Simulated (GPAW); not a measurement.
A run of GPAW 26.7.0:

Contents of run.py:

```python
from ase import Atoms
from ase.dft.bandgap import bandgap
from ase.io import write
from ase.units import GPa
from gpaw import GPAW, PW, setup_paths

setup_paths.insert(0, '.')

atoms = Atoms(['Ta', 'Ta', 'S', 'S', 'S', 'S'],
              cell=[[3.3385202152, 0.0, 0.0],
                    [-1.6692601076, 2.8912433174, 0.0],
                    [0.0, 0.0, 12.55107349]],
              scaled_positions=[[0.0, 0.0, 0.75],
                                [0.0, 0.0, 0.25],
                                [0.3333333333, 0.6666666667, 0.37346722],
                                [0.6666666667, 0.3333333333, 0.87346722],
                                [0.6666666667, 0.3333333333, 0.62653278],
                                [0.3333333333, 0.6666666667, 0.12653278]],
              pbc=True)

calc = GPAW(mode=PW(600),
            xc='PBE',
            kpts={'size': (6, 6, 2), 'gamma': True},
            occupations={'name': 'fermi-dirac', 'width': 0.05},
            setups={'S': 'jth', 'Ta': 'jth'},
            nbands=-20,
            convergence={'density': 1e-05, 'energy': 1e-05},
            maxiter=150,
            txt='gpaw.txt')
atoms.calc = calc
energy = atoms.get_potential_energy()
forces = atoms.get_forces()
stress = atoms.get_stress()
calc.write('gs.gpw')
write('result.traj', atoms)
print(f'Energy: {energy:.6f} eV')
print('Forces (eV/A):')
print(forces.round(4))
print('Stress (GPa):', (stress / GPa).round(3))
print('Fermi level:', round(calc.get_fermi_level(), 4), 'eV')
print(f'Gap: {bandgap(calc)[0]:.4f} eV, direct: {bandgap(calc, direct=True)[0]:.4f} eV')

path = atoms.cell.bandpath('GMKGALHA,LM,KH', npoints=80, eps=1e-4)
bs_calc = calc.fixed_density(kpts=path, symmetry='off', nbands=-38,
                             convergence={'bands': 'CBM+6.0', 'eigenstates': 1e-6}, txt='bands.txt')
bs = bs_calc.band_structure()
bs.write('bs.json')
print(f'Gap on the path: {bandgap(bs_calc)[0]:.4f} eV')
```

Potentials or basis: JTH PAW 2.0, PBE, pw.

Run with:

```bash
$ OMP_NUM_THREADS=1 python run.py
```

Hardware: 1 thread of AMD EPYC 9R14 (Zen 4), with other jobs on the host.

Estimate the wall time of this run.

It took 2.5 min on 1 thread of AMD EPYC 9R14 (Zen 4) (shared host), peak memory 0.69 GiB. Counts: scf iterations 20, plane waves 4095, bands 45, k points 14.
